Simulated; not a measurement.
Response of AgI to small distortions

```yaml
crystal:
  lattice:
    - [4.58000, 0.00000, 0.00000]
    - [0.00000, 4.58000, 0.00000]
    - [0.00000, 0.00000, 6.00000]
  atoms:
    - { symbol: Ag, position: [0.00000, 0.00000, 0.00000] }
    - { symbol: Ag, position: [0.50000, 0.50000, 0.00000] }
    - { symbol: I, position: [0.50000, 0.00000, 0.30000] }
    - { symbol: I, position: [0.00000, 0.50000, 0.70000] }
```

Atoms are numbered in the order listed.

The cell is COD entry 1509387, as deposited and not checked against the literature; nothing was relaxed.

No spin–orbit coupling, which matters for the heavy atoms here.

Method: DFT, PBE, all-electron LAPW, scalar-relativistic.

Numerical set-up: a Γ-centred 5×5×4 k mesh, Fermi–Dirac smearing of 0.01 eV, basis error target 1 meV/atom, no spin polarisation.

The unchanged cell is at 0.65 GPa.

x, y and z are the Cartesian axes of the cell as listed; fractional coordinates follow a strain, and an engineering shear is twice the off-diagonal strain component.

With equal xy, yz and zx engineering shear strains of -3 %: energy change +4 meV/atom; stress change (xx, yy, zz, yz, xz, xy) 0.10, 0.10, 0.11, 0.70, 0.70, 0.09 GPa, compression positive; change of the force on Ag1 (-0.100, 0.100, 0.000) eV/Å; gap on the k mesh 1.31 → 1.24 eV.

Question: With this change (equal xy, yz and zx engineering shear strains of -1 %), what becomes of the energy and stress and forces and gap?

Answer: Energy change under 1 meV/atom; stress change (xx, yy, zz, yz, xz, xy) 0.01, 0.01, 0.01, 0.23, 0.23, 0.03 GPa, compression positive; change of the force on Ag1 (-0.033, 0.033, 0.000) eV/Å; gap on the k mesh 1.31 → 1.29 eV.

Question: With this change (equal xy, yz and zx engineering shear strains of +2 %), what becomes of the energy and stress and forces and gap?

Answer: Energy change +2 meV/atom; stress change (xx, yy, zz, yz, xz, xy) 0.05, 0.05, 0.05, -0.45, -0.45, -0.06 GPa, compression positive; change of the force on I4 (0.067, 0.067, -0.007) eV/Å; gap on the k mesh 1.31 → 1.27 eV.

Question: With this change (equal xy, yz and zx engineering shear strains of -2 %), what becomes of the energy and stress and forces and gap?

Answer: Energy change +2 meV/atom; stress change (xx, yy, zz, yz, xz, xy) 0.05, 0.05, 0.05, 0.46, 0.46, 0.06 GPa, compression positive; change of the force on Ag1 (-0.066, 0.066, 0.000) eV/Å; gap on the k mesh 1.31 → 1.27 eV.

Question: With this change (equal xy, yz and zx engineering shear strains of +1 %), what becomes of the energy and stress and forces and gap?

Answer: Energy change under 1 meV/atom; stress change (xx, yy, zz, yz, xz, xy) 0.01, 0.01, 0.01, -0.23, -0.23, -0.03 GPa, compression positive; change of the force on I3 (-0.033, -0.033, 0.002) eV/Å; gap on the k mesh 1.31 → 1.29 eV.

Question: With this change (equal xy, yz and zx engineering shear strains of +3 %), what becomes of the energy and stress and forces and gap?

Answer: Energy change +4 meV/atom; stress change (xx, yy, zz, yz, xz, xy) 0.10, 0.10, 0.11, -0.68, -0.68, -0.08 GPa, compression positive; change of the force on I3 (-0.103, -0.103, 0.016) eV/Å; gap on the k mesh 1.31 → 1.26 eV.

Timing: 7 timed runs behind this (inputs of 4 atoms) needed 27 to 42 s of wall time each (median 37 s), on one thread of Intel Xeon 6975P-C (Granite Rapids) or Intel Xeon Platinum 8488C (Sapphire Rapids). Launch command: `dft run input.yaml --threads 1 --pin off --max-ram 4096MiB --backend cpu --events-out ev --progress --plain --runs-dir out`. The hosts were shared, so the times are rough. The program was a development build.
